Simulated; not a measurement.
**LiCdPO4, one structure, two calculations**

Cell: a structure deposited in the COD, ions relaxed with PBE at fixed cell.

```cif
data_LiCdPO4
_symmetry_space_group_name_H-M 'Pna2_1'
_symmetry_Int_Tables_number 33
_cell_length_a 10.7130
_cell_length_b 4.8010
_cell_length_c 6.2840
_cell_angle_alpha 90.000
_cell_angle_beta 90.000
_cell_angle_gamma 90.000
loop_
_atom_site_label
_atom_site_type_symbol
_atom_site_symmetry_multiplicity
_atom_site_Wyckoff_symbol
_atom_site_fract_x
_atom_site_fract_y
_atom_site_fract_z
Li Li 4 a 0.9950 0.4775 0.0132
Cd Cd 4 a 0.2168 0.0495 0.2515
P P 4 a 0.9139 0.8904 0.2479
O13 O 4 a 0.0479 0.7650 0.2496
O17 O 4 a 0.9104 0.2096 0.2433
O21 O 4 a 0.8466 0.7606 0.4468
O25 O 4 a 0.8466 0.7530 0.0518
```

One atom of each set is listed.

First run. Method: Kohn–Sham DFT, PBE, plane waves and PAW, scalar-relativistic, 420 eV cutoff, Γ-centred 2×4×4 k-points, Fermi–Dirac smearing 0.02 eV.

| site | V_zz (10²¹ V/m²) | η |
| --- | --- | --- |
| Li | 0.064 | 0.67 |
| Cd | 6.06 | 0.52 |
| P | -1.79 | 0.38 |
| O13 | 8.42 | 0.46 |
| O17 | 8.46 | 0.43 |
| O21 | 8.77 | 0.42 |
| O25 | 8.63 | 0.44 |

Second run. The same atoms and settings, except that the functional is r2SCAN and the cutoff is 500 eV.

(1) What does the second run give?

Results:

(1) 

```json
{"site": "Li", "V_zz": "0.066", "η": "0.77", "change of V_zz": "0.00"}
{"site": "Cd", "V_zz": "6.44", "η": "0.55", "change of V_zz": "+0.38"}
{"site": "P", "V_zz": "-1.93", "η": "0.40", "change of V_zz": "-0.14"}
{"site": "O13", "V_zz": "8.66", "η": "0.40", "change of V_zz": "+0.24"}
{"site": "O17", "V_zz": "8.57", "η": "0.41", "change of V_zz": "+0.11"}
{"site": "O21", "V_zz": "8.98", "η": "0.36", "change of V_zz": "+0.21"}
{"site": "O25", "V_zz": "8.85", "η": "0.38", "change of V_zz": "+0.22"}
```

The largest change of V_zz is on Cd, from 6.06 to 6.44. In per cent, |V_zz| changes by +6 on Cd, +7 on P, +1 to +3 on O (all sites that start above 0.5).

Without spin–orbit coupling (the program notes it for Cd) the gradients can shift by some per cent, and by up to a factor of two, as the program warns. With these PAW files V_zz is typically within 2 to 3 % of all-electron values, but misses above 10 % occur on Li.
For the second run: The largest force is 0.6 eV/Å, so the atoms aren't at the calculated equilibrium and relaxing them would move these values.

Time and hardware: of two timed runs behind this (inputs of 28 atoms), the shorter took 3.9 min of wall time and the longer 13 min, on one thread of Arm Neoverse V1. Launch command: `dft run input.yaml --threads 1 --pin off --max-ram 3072MiB --backend cpu --events-out ev --progress --plain --runs-dir out`. The hosts were shared, and the program was a development build.
